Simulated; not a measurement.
## RbPH2O4 — O-17 NMR of the central transition

Cell: a computed structure from the Materials Project (it need not be an observed phase), atoms as given.

Space group P2_1/c (No. 14); a = 8.3610, b = 6.5338, c = 9.4238 Å, β = 112.56°.

| site | Wyckoff | site symmetry | x | y | z |
| --- | --- | --- | --- | --- | --- |
| Rb | 4e | 1 | 0.7428 | 0.2370 | 0.2209 |
| H5 | 4e | 1 | 0.9386 | 0.9226 | 0.0376 |
| H9 | 4e | 1 | 0.6157 | 0.7836 | 0.1603 |
| P | 4e | 1 | 0.2680 | 0.2911 | 0.0137 |
| O17 | 4e | 1 | 0.5808 | 0.7526 | 0.0453 |
| O21 | 4e | 1 | 0.8765 | 0.9182 | 0.5955 |
| O25 | 4e | 1 | 0.6411 | 0.6423 | 0.8204 |
| O29 | 4e | 1 | 0.8140 | 0.5580 | 0.4856 |

One atom of each set is listed.

The numbers come from a DFT calculation (PBE, plane waves and PAW, scalar-relativistic, 420 eV cutoff, Γ-centred 3×4×3 k-points, Fermi–Dirac smearing 0.02 eV).

O-17 has I = 5/2 and Q = -25.58 mb (Pyykkö 2018); at 28.2 T its Larmor frequency is ν₀ = 162.8 MHz. Only the quadrupole interaction is simulated: positions count from each site's isotropic chemical shift, and J coupling is left out, as are shift anisotropy and dipolar coupling, which fast spinning averages.

Problem. Give C_Q, η, the quadrupolar product P_Q = |C_Q|(1 + η²/3)^½, the second-order isotropic shift and the breadth of the pattern (fast magic-angle spinning) for each O site.

Solution. 

```
site                                                         first shell  C_Q (MHz)     η  P_Q (MHz)  δ_QIS (ppm)  breadth (kHz)
 O17       1 H at 1.03 Å, 1 P at 1.59 Å, angle 117°; also 1 Rb at 2.90 Å      -6.98  0.70       7.53        -12.8           4.80
 O21                             1 P at 1.50 Å; also 2 Rb at 2.95–3.15 Å      -4.83  0.19       4.86        -5.35           1.96
 O25              1 P at 1.52 Å; also 1 H at 1.52 Å, 2 Rb at 2.89–3.18 Å      -5.64  0.15       5.66        -7.24           2.63
 O29  1 H at 0.97 Å, 1 P at 1.67 Å, angle 104°; also 2 Rb at 3.14–3.16 Å      -8.14  0.96       9.31        -19.6           7.04
```

δ_QIS = −(ν_Q²/30ν₀²)[I(I+1) − 3/4](1 + η²/3) × 10⁶ ppm with ν_Q = 3|C_Q|/[2I(2I−1)]; it falls as 1/B₀² in ppm, and the breadth as 1/B₀ in kHz.

At O21 and O25 V_zz points along its bond to P (within 5°) in each case. At O17 V_zz runs parallel to the line that joins its two neighbours (within 4°).

Time and hardware: the run behind this (32 atoms in its input) took 2 min (wall time) on one thread of Arm Neoverse V1. Launch command: `dft run input.yaml --threads 1 --pin off --max-ram 2560MiB --backend cpu --events-out ev --progress --plain --runs-dir out`. The host was shared, so the time is rough. The program was a development build.
